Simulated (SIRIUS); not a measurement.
# BaO under changes of volume

One of the cells (21.428 Å³/atom); the others are scaled copies at fixed shape and fractional positions:

```
CELL_PARAMETERS angstrom
3.84392 0.00000 0.00000
-1.92196 3.32894 0.00000
0.00000 0.00000 6.69827
ATOMIC_POSITIONS crystal
Ba 0.66667 0.33333 0.75000
Ba 0.33333 0.66667 0.25000
O 0.00000 0.00000 0.00000
O 0.00000 0.00000 0.50000
```

The cell comes from a database or a generator and needn't be the stable form of this composition.

- Program: SIRIUS 7.12.0
- Functional: PBEsol
- Potentials or basis: all-electron FP-LAPW
- Cutoff: 276 eV
- Basis: apw+lo standard
- k mesh: 8 × 8 × 4
- Occupations: fermi-dirac, width 0.05 eV
- Spin: no spin polarisation

```tsv
volume (Å³/atom)	energy over the lowest point (meV/atom)	gap on the mesh (eV)
19.747	0.00	2.45
20.168	?	?
20.588	5.61	2.44
21.428	25.16	2.43
21.848	39.23	2.42
22.268	55.80	2.41
```

Task: What does the run at 20.168 Å³/atom give?

Result: Energy over the lowest point 0.88 meV/atom; gap on the mesh 2.45 eV.

Worked out: A Birch-Murnaghan fit of order 3 (a polynomial in V^(-2/3)) to the other rows has its minimum at 19.87 Å³/atom with B0 = V·E''(V) = 76 GPa and B' = 4.4 at fixed shape and positions, which overstates the stiffness. It gives 0.86 meV/atom at 20.168 Å³/atom, against the run's 0.88. A straight line through the other rows of the gap, of slope -0.322 eV per unit of ln V, gives 2.45 eV, against the run's 2.45.

Energies are extrapolated to zero smearing.

Caveats: spin-orbit coupling is left out, which moves the levels of the heavy elements.

A mesh can miss the band edges.

Cost: 6 timed runs behind this (PBEsol equation of state; inputs of 4 atoms) took 5.5 to 6.4 min of wall time each (median 6 min), on 2 threads of Arm Neoverse V1. The hosts were shared, so the times are rough.
